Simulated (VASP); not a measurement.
Runs of VASP 6.6.1 on V. Symmetry: Im-3m, No. 229, cubic system. Conventional cell: a = 3.029 Å, b = 3.029 Å, c = 3.029 Å, α = 90.00°, β = 90.00°, γ = 90.00°. V (site symmetry m-3m) is surrounded by 8 V at 2.62 Å. 

```tsv
task	level	potentials or basis	U	cell	k mesh	cutoff (eV)	smearing	LDAUTYPE	hund's J	k mesh for the DOS	occupations for the DOS	gap on the mesh (eV)	pressure (GPa)	moment (μB)	relaxed volume (Å³/atom)
relaxation of cell and atoms	MS2	VASP PAW PBE potentials, release 64 (V_sv)	-	relaxed	12 × 12 × 12	600	methfessel-paxton 0.1 eV	-	-	-	-	none	0.0	0.25	(c)
relaxation of cell and atoms	revPBE+D3	VASP PAW PBE potentials, release 64 (V_sv)	-	relaxed	12 × 12 × 12	600	fermi-dirac 0.05 eV	-	-	-	-	none	0.0	0.00	12.62
relaxation of cell and atoms	RPBE+D3	VASP PAW PBE potentials, release 64 (V_sv)	-	relaxed	12 × 12 × 12	600	fermi-dirac 0.05 eV	-	-	-	-	none	0.1	0.00	(b)
phonons	r2SCAN	VASP PAW PBE potentials, release 64 (V_sv)	-	relaxed	9 × 9 × 9	600	methfessel-paxton 0.1 eV	-	-	-	-	-	-	0.41	-
electric field gradients	PBEsol+U	VASP PAW PBE potentials, release 64 (V)	V d U = 6 eV, J = 1.0 eV	as given	12 × 12 × 12	500	tetrahedron	2	1	-	-	none	29.6	2.05	-
relaxation of cell and atoms	revPBE+D4	VASP PAW PBE potentials, release 64 (V_sv)	-	relaxed	12 × 12 × 12	600	fermi-dirac 0.05 eV	-	-	-	-	none	-0.1	0.00	13.25
atomic charges	r2SCAN+U	VASP PAW PBE potentials, release 64 (V_sv)	V d U = 4 eV, J = 1.0 eV	as given	12 × 12 × 12	520	fermi-dirac 0.02 eV	1	1	-	-	none	22.5	1.33	-
density of states	rev-vdW-DF2+U	VASP PAW PBE potentials, release 64 (V_sv)	V d U = 4 eV, J = 0.9 eV	as given	12 × 12 × 12	520	methfessel-paxton 0.2 eV	1	0.9	18 × 18 × 18	tetrahedron	-	-	(a)	-
```

Alike in all rows: spin collinear, ferromagnetic start.

Question: Estimate the missing entries.

Answer: (a) 0.92; (b) 12.91; (c) 13.23.

Caveats: the PAW data sets were made with another functional, which shifts forces and pressure a little; pairwise dispersion overbinds metals, which lowers pressure and volume (some runs); the U is typed as a test and isn't derived for this compound (some runs); the pressure on the cell as given is tens of GPa (some runs).

A k mesh can miss the band edges.

A gap of «none» marks a metal or a gap under the smearing width.

Not every run made on this cell is shown here.

Run times: 8 timed runs behind this took 27 s to 3.3 min of wall time each (median 51 s), on one MPI rank of various Intel Xeon processors. Among them: revPBE+D3 cell relaxation, 27 s; RPBE+D3 cell relaxation, 27 s; revPBE+D4 cell relaxation, 31 s; MS2 cell relaxation, 2.8 min; r2SCAN phonon run, 3.3 min. Launch command: `mpirun -np 1 vasp_std > vasp.out`. This isn't a like-for-like benchmark. The hosts were shared with other jobs, which can slow a run.
